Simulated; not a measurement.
# Na-23 NMR of the central transition in Na₂Zn₂O₃

Cell: a Materials Project structure (computed, not necessarily an observed phase).

Space group P4_32_12 (No. 96); a = 6.1572, c = 9.3432 Å.

```csv
site,Wyckoff,site symmetry,x,y,z
Na,8b,1,0.7467,0.5337,0.6469
Zn,8b,1,0.2553,0.4569,0.6143
O17,4a,..2,0.3207,0.6793,0.7500
O18,8b,1,0.2430,0.5134,0.4053
```

One atom of each set is listed.

The numbers come from a DFT calculation (PBE, plane waves and PAW, scalar-relativistic, 420 eV cutoff, Γ-centred 4×4×3 k-points, Fermi–Dirac smearing 0.02 eV).

Na-23 has I = 3/2 and Q = 104.0 mb (Pyykkö 2018); at 35.2 T its Larmor frequency is ν₀ = 396.7 MHz. Only the quadrupole interaction is simulated: positions count from each site's isotropic chemical shift, and J coupling is left out, as are shift anisotropy and dipolar coupling, which fast spinning averages.

Q: What does the Na-23 spectrum (fast magic-angle spinning) show for each site?

A: 

```
site                                  first shell  C_Q (MHz)     η  P_Q (MHz)  δ_QIS (ppm)  breadth (kHz)
  Na  4 O at 2.28–2.43 Å; also 2 O at 2.93–3.35 Å      -4.00  0.21       4.03        -2.58           2.31
```

δ_QIS = −(ν_Q²/30ν₀²)[I(I+1) − 3/4](1 + η²/3) × 10⁶ ppm with ν_Q = 3|C_Q|/[2I(2I−1)]; it falls as 1/B₀² in ppm, and the breadth as 1/B₀ in kHz.

Run time: the run behind this (28 atoms in its input) took 2.2 min on one thread of Arm Neoverse V1. The command was `dft run input.yaml --threads 1 --pin off --max-ram 2560MiB --backend cpu --events-out ev --progress --plain --runs-dir out`. The host was shared, and the program was a development build.
